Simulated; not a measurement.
**Mo under changes of volume**

One of the cells (15.892 Å³/atom); the others are scaled copies at fixed shape and fractional positions:

```
Mo
1.0
    -1.58381    1.58381    1.58381
     1.58381   -1.58381    1.58381
     1.58381    1.58381   -1.58381
Mo
1
Direct
  0.00000 0.00000 0.00000
```

```yaml
Program: an electronic-structure code
Functional: r2SCAN
Potentials_or_basis: all-electron LAPW, scalar-relativistic
Cutoff: 249 eV (chosen from the basis error)
Basis_error_allowed: 0.001 eV/atom
k_mesh: 12 × 12 × 12
Occupations: fermi-dirac, width 0.05 eV
Spin: no spin polarisation
```

```tsv
volume (Å³/atom)	energy over the lowest point (meV/atom)	pressure (GPa)
14.938	27.61	13.5
15.256	7.55	6.9
15.574	0.00	0.9
15.892	3.72	-4.5
16.209	17.58	-9.4
16.527	?	?
16.845	71.76	-17.6
```

Problem. What does the run at 16.527 Å³/atom give?

Solution. Energy over the lowest point 40.58 meV/atom; pressure -13.7 GPa.

Worked out: A Birch-Murnaghan fit of order 3 (a polynomial in V^(-2/3)) to the other rows has its minimum at 15.62 Å³/atom with B0 = V·E''(V) = 274 GPa and B' = 4.2. It gives 40.55 meV/atom at 16.527 Å³/atom, against the run's 40.58, and -dE/dV = -13.7 GPa, against -13.7.

Energies are extrapolated to zero smearing.

Cost: 7 timed runs behind this (r2SCAN single point) took 5.8 to 8.8 s of wall time each (median 7.1 s), on one thread of Arm Neoverse V2. Launch command: `dft run input.yaml --threads 1 --pin off --max-ram 3072MiB --backend cpu --events-out ev --progress --plain --runs-dir out`. The hosts were shared, and the program was a development build.
